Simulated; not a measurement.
## NMR crystallography of TaNO: given against relaxed positions

Start: a structure deposited in the COD, atoms as given.

```cif
data_TaNO
_symmetry_space_group_name_H-M 'P2_1/c'
_symmetry_Int_Tables_number 14
_cell_length_a 4.9900
_cell_length_b 5.0500
_cell_length_c 5.2000
_cell_angle_alpha 90.000
_cell_angle_beta 99.800
_cell_angle_gamma 90.000
loop_
_atom_site_label
_atom_site_type_symbol
_atom_site_symmetry_multiplicity
_atom_site_Wyckoff_symbol
_atom_site_fract_x
_atom_site_fract_y
_atom_site_fract_z
Ta Ta 4 e 0.2940 0.0460 0.2150
N N 4 e 0.4420 0.7440 0.4810
O O 4 e 0.0630 0.3280 0.3460
```

One atom of each set is listed.

Method: Kohn–Sham DFT, PBE, plane waves and PAW, scalar-relativistic, 420 eV cutoff, Γ-centred 6×6×6 k-points, Fermi–Dirac smearing 0.02 eV.

The largest force at the start is 1.6 eV/Å. Relaxing the ions at fixed cell moves them by 0.061 Å at most (atom 6, N) and 0.036 Å rms. End positions:

Ta (0.2938, 0.0456, 0.2159)
N (0.4428, 0.7559, 0.4798)
O (0.0621, 0.3258, 0.3467)

| site | moved (Å) | first shell before | first shell after | V_zz before (10²¹ V/m²) | η before |
| --- | --- | --- | --- | --- | --- |
| Ta | 0.005 | 3 O at 2.02–2.16 Å, 4 N at 2.06–2.16 Å | 3 O at 2.02–2.16 Å, 4 N at 2.06–2.17 Å | -14.28 | 0.26 |
| N | 0.061 | 4 Ta at 2.06–2.16 Å | 4 Ta at 2.06–2.17 Å | 1.05 | 0.29 |
| O | 0.013 | 3 Ta at 2.02–2.16 Å | 3 Ta at 2.02–2.16 Å | -3.06 | 0.69 |

(1) What are V_zz and η after the relaxation?

## Answers

(1) 

```csv
site,V_zz after,η after,change of V_zz
Ta,-13.25,0.80,+1.03
N,1.12,0.48,+0.07
O,-2.94,0.87,+0.12
```

The largest change of V_zz is on Ta, from -14.28 to -13.25. In per cent, |V_zz| changes by -7 on Ta, +7 on N, -4 on O (all sites that start above 0.5). Where |V_zz| stays above 0.1 and the axes keep their order, η moves most on N, from 0.29 to 0.48. On Ta V_xx and V_yy change places (or their axes turn by over 50°), so the two values of η hide a larger change.

Without spin–orbit coupling the gradients at and beside Ta can be off by some per cent, at some sites by more. With these PAW files V_zz is typically within 2 to 3 % of all-electron values, but misses above 10 % occur on Ta.
Before: At this cell the principal stresses reach 5 GPa in size with PBE, which can matter for small gradients.

Run times: of two timed runs behind this (inputs of 12 atoms), the shorter took 13 s of wall time and the longer 47 s, on 4 threads of Arm Neoverse V1. Launch command: `dft run input.yaml --threads 4 --pin off --max-ram 8192MiB --backend cpu --events-out ev --progress --plain --runs-dir out`. The hosts were shared, so the times are rough. The program was a development build.
